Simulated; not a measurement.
# CoCu₂SnSe₄: input and output

The input, for the program (plane waves, PAW):

```yaml
crystal:
  lattice:
    - [0.0, 5.61091, 0.0]
    - [5.61091, 0.0, 0.0]
    - [2.805455, 2.805455, -5.600713]
  atoms:
    - { symbol: Co, position: [0.0, 0.0, 0.0] }
    - { symbol: Se, position: [0.3702, 0.3702, 0.7384] }
    - { symbol: Se, position: [0.6298, 0.1086, 0.2616] }
    - { symbol: Se, position: [0.8914, 0.8914, 0.7384] }
    - { symbol: Se, position: [0.1086, 0.6298, 0.2616] }
    - { symbol: Sn, position: [0.5, 0.5, 0.0] }
    - { symbol: Cu, position: [0.75, 0.25, 0.5] }
    - { symbol: Cu, position: [0.25, 0.75, 0.5] }
  symmetry: { tolerance: 0.0003 }
kpoints:
  mp_grid: { grid: [7, 7, 7], shift: [0, 0, 0] }
  band_path:
    path:
      - [0.0, 0.0, 0.0]
      - [0.5, 0.5, 0.5]
      - [0.5, 0.5, 0.25]
      - [0.0, 0.5, 0.0]
      - [0.0, 0.0, 0.0]
      - [0.0, 0.0, -0.5]
      - [0.0, 0.37454442, -0.31272779]
      - [0.0, 0.62545558, 0.31272779]
      - [0.0, 0.0, 0.0]
      - [0.5, 0.5, 0.5]
      - [0.37454442, 0.62545558, 0.5]
    npoints: 6
magnetization:
  spin_polarized: false
scf:
  occupations: { method: gaussian, width: 0.0384 }
  lower_state_search: "off"
  max_iter: 200
hamiltonian:
  pseudopotentials: { kind: paw }
  xc: pbe
basis:
  ecutwfc: 420
  fft_grid_basis: typed
output:
  forces: true
  stress: true
  eigenvalues: true
  bader: true
  populations: true
  elf: true
  write_potential: true
  volumetric_format: npy
  dos:
    e_range: [-12, 8]
    de: 0.05
    projected: { site_lists: { Co: [Co], Cu: [Cu], Se: [Se], Sn: [Sn] } }
checkpoint:
  read: saved_state
```

The run starts from an earlier solution of this cell. 

Parts of the output:

```
Pseudopotentials: kind: paw
Pseudopotential: Co, paw, valence charge 17, recommended cutoff 420 eV (normal), Co.paw
Pseudopotential: Se, paw, valence charge 16, recommended cutoff 420 eV (normal), Se.paw
Pseudopotential: Sn, paw, valence charge 14, recommended cutoff 420 eV (normal), Sn.paw
Pseudopotential: Cu, paw, valence charge 19, recommended cutoff 420 eV (normal), Cu.paw
Functional definition: PBE
  exchange = pbe_x(kappa = kappa, mu = beta*pi^2/3)
  correlation = pbe_c(beta = beta)
Crystal: 8 atoms, lattice volume = 176.323 Å³
Basis set: ecut = 420 eV, 3467 PW (Γ), exchange–correlation on 80×80×96 points (8 copies of the dense FFT grid, shifted against one another)
Bands: 80, of which v1, the nominal top of the filled ones, is band 67 counted from 1 (66 counted from 0)
Symmetry: 8 space group operations
Space group: I-42m (ITA 121), of the structure as read, at distance tolerance 1.7e-3 Å
k-points: 40 of 343 (time reversal used)
Initial density: read from a saved state, or passed on in memory by an earlier SCF of this step, an earlier step, the calling program or the single point that the run made first
Functional: x = pbe(κ = 0.804, μ = 0.2195), c = pbe(β = 0.0667)
SCF iter   1: F=—  Δρ=1.57e-3  dr2=3.32e-3
SCF iter   2: F=—  Δρ=9.35e-4  dr2=1.37e-3
SCF iter   3: F=—  Δρ=7.93e-4  dr2=5.92e-4
SCF iter   4: F=—  Δρ=2.50e-4  dr2=9.92e-5
SCF iter   5: F=—  Δρ=1.44e-4  dr2=3.56e-5
SCF iter   6: F=—  Δρ=1.07e-4  dr2=1.65e-5
SCF iter   7: F=—  Δρ=4.57e-5  dr2=3.74e-6
SCF iter   8: F=-46278.0840 eV  Δρ=7.17e-6  dr2=5.79e-8
Free energy (F): -46278.0840 eV
Harris-Foulkes:  -46278.0840 eV  (|F-HF|=7.47e-8)
Internal energy: -46278.0774 eV  (E = F + TS)
E sigma→0 (E₀):  -46278.0807 eV
Entropy (-TS):   -0.0066 eV (-0.825 meV/atom)
Fermi energy:    9.4695 eV
--- Forces (eV/Å), atoms counted from 1 ---
  atom   1  Co     0.0000     0.0000     0.0000
  atom   2  Se    -0.9340    -0.9340     0.0372
  atom   3  Se    -0.9340     0.9340    -0.0372
  atom   4  Se     0.9340     0.9340     0.0372
  atom   5  Se     0.9340    -0.9340    -0.0372
  atom   6  Sn     0.0000     0.0000     0.0000
  atom   7  Cu     0.0000     0.0000     0.0000
  atom   8  Cu     0.0000     0.0000     0.0000
--- Stress (GPa, compression-positive) ---
        2.4218       0.0000       0.0000
        0.0000       2.4218       0.0000
        0.0000       0.0000       1.9998
  P = ⅓ Tr σ = 2.2811 GPa (22.811 kbar)
--- Löwdin populations: 8 sites ---
  site symbol       q [e]
     0     Co     16.4946
     1     Se     16.4153
     2     Se     16.4153
     3     Se     16.4153
     4     Se     16.4153
     5     Sn     13.3938
     6     Cu     18.3922
     7     Cu     18.3922
  spilling = 0.0050 (of n_electrons = 133.0000)
```

Absolute energies hang on the potentials; compare differences alone.

Origin: a database entry at a rescaled volume. Caveats: no spin polarisation, so a magnetic state may lie lower.

Cost: the run behind this (8 atoms in its input) took 4 min on one thread (processor not recorded). The program was a development build.
